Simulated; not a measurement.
# MnAu: the cost of one run

Method: DFT, PBE, PAW with the program's default frozen-core files, scalar-relativistic.

**1. The system as given**

It takes space group Pm-3m (No. 221, cubic). Conventional cell: a = 3.208 Å, b = 3.208 Å, c = 3.208 Å, α = 90.00°, β = 90.00°, γ = 90.00°. Around Mn (site symmetry m-3m) lie 8 Au at 2.78 Å. Au (site symmetry m-3m) has 8 Mn at 2.78 Å as nearest neighbours.

Structure file:

```xyz
2
Lattice="3.2078 0.0000 0.0000 0.0000 3.2078 0.0000 0.0000 0.0000 3.2078" Properties=species:S:1:pos:R:3 pbc="T T T"
Mn    1.6039    1.6039    1.6039
Au    0.0000    0.0000    0.0000
```

Atoms are numbered in the order of the input: Mn1, Au2.

**2. Free moments from the typed start, PAW**

Input file input.yaml:

```yaml
crystal:
  lattice:
    - [3.20775807, 0.0, 0.0]
    - [0.0, 3.20775807, 0.0]
    - [0.0, 0.0, 3.20775807]
  atoms:
    - { symbol: Mn, position: [0.5, 0.5, 0.5], spin: 4.0 }
    - { symbol: Au, position: [0.0, 0.0, 0.0] }
magnetization:
  spin_polarized: true
kpoints:
  mp_grid: { grid: [8, 8, 8] }
scf:
  occupations: { method: fermi_dirac, width: 0.03 }
  lower_state_search: "off"
hamiltonian:
  xc: pbe
  pseudopotentials: { kind: paw }
output:
  forces: true
  stress: true
  eigenvalues: true
```

On the command line:

```
dft run input.yaml --threads 2 --pin off --max-ram 4096MiB --backend cpu --events-out ev --progress --plain --runs-dir out
```

**Question.** How long does this run take on 2 threads of Arm Neoverse V1, shared host, and how much memory does it need?

About 2.9 s, with a peak of 0.31 GiB.
